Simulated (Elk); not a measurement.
Au: equation of state with PBE

The system is Au.

```
Au
1.0
     0.00000    2.03500    2.03500
     2.03500    0.00000    2.03500
     2.03500    2.03500    0.00000
Au
1
Direct
  0.00000 0.00000 0.00000
```

| Property | Result |
| --- | --- |
| Program | Elk 11.2.3 (patched build) |
| Task | equation of state |
| Functional | PBE |
| Potentials or basis | APW+lo converged |
| rgkmax | 10 |
| k mesh | 11 × 11 × 11 |
| Occupations | fermi-dirac, width 0.05 eV |
| Spin | no spin polarisation |
| Muffin-tin radii | Au 2.55 bohr |
| gmaxvr | 20 |
| lmaxapw | 10 |
| lmaxo | 8 |
| nrmtscf | 1.5 |
| nxlo | 2 |
| lorbcnd | yes |
| nempty | 8 |
| epspot | 1e-06 |
| epsengy | 1e-05 |
| maxscl | 120 |
| tforce | yes |

The equilibrium volume is 17.95 Å³/atom (rough: see the caveat) and the bulk modulus is 144 GPa (rough).

Energy against volume, from the lowest point:
```tsv
volume (Å³/atom)	energy (meV/atom)
15.843	145.50
16.181	97.99
16.518	61.36
16.855	34.24
17.192	15.64
17.529	4.49
17.866	0.00
```

All runs of the series together: 95 s on 4 threads of Intel(R) Xeon(R) Platinum 8488C (Sapphire Rapids), with other jobs on the host.

Caveat: the minimum lies near or beyond the end of the volumes run. Spin-orbit coupling is left out, which matters for the levels of Au.
